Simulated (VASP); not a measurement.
# Self-consistent run: which electronic threshold (eV) is enough?

VASP 6.6.1, self-consistent run. Wanted: levels at the zone centre within 0.01 eV.

Each entry is the loosest tested value from which on all tighter ones lie within half of the tolerance of the tightest run of that material's series.

| Material | Functional | Electronic threshold (eV) |
|---|---|---|
| CsI (molecule in box) | revPBE | 1e-5 |
| BN (sheet) | PBEsol | 1e-5 |
| MgS (F-43m) | AM05 | 0.0001 |
| NaCl (Fm-3m) | TPSS | 0.0001 |
| MgTe (F-43m) | r2SCAN | 0.0001 |
| MoS₂ (sheet) | PBE | 0.0001 |
| RbCl (Fm-3m) | RPBE | 0.0001 |
| MgO (Fm-3m) | r2SCAN | 0.0001 |

## The tuned input of one series: MgS (F-43m), self-consistent run

AM05; PAW potentials S, Mg (PBE set).

INCAR:
```
SYSTEM = MgS
GGA = AM
ISMEAR = 0
SIGMA = 0.03
LWAVE = .False.
LCHARG = .False.
ISIF = 2
PREC = Low
LASPH = .True.
LREAL = .False.
ALGO = Normal
EDIFF = 1E-4
NELM = 120
GGA_COMPAT = .False.
ENCUT = 300
EFERMI = MIDGAP
NBANDS = 6
```

KPOINTS:
```
Automatic mesh
0
Gamma
  4 4 4
  0 0 0
```

POSCAR:
```
MgS
1.0
    0.0000000000      2.8331200468      2.8331200468
    2.8331200468      0.0000000000      2.8331200468
    2.8331200468      2.8331200468      0.0000000000
S Mg
1 1
Direct
    0.2500000000      0.2500000000      0.2500000000
    0.0000000000      0.0000000000      0.0000000000
```

Commands:
```
cat potpaw_PBE.64/S/POTCAR potpaw_PBE.64/Mg/POTCAR > POTCAR
mpirun -np 1 vasp_std > vasp.out
```

Wall time of the runs: AM05 relaxation (2 atoms), 3.5 min; RPBE relaxation (2 atoms), 4.7 min; PBEsol relaxation (2 atoms), 12 min; PBE relaxation (3 atoms), 13 min; TPSS relaxation (2 atoms), 18 min; r2SCAN relaxation (2 runs, 2 atoms), 15 to 24 min each; revPBE relaxation (2 atoms), 27 min. They ran on one MPI rank of various AMD EPYC and Intel Xeon processors. Each time covers all that its run computed. The hosts were shared with other jobs, which can slow a run.
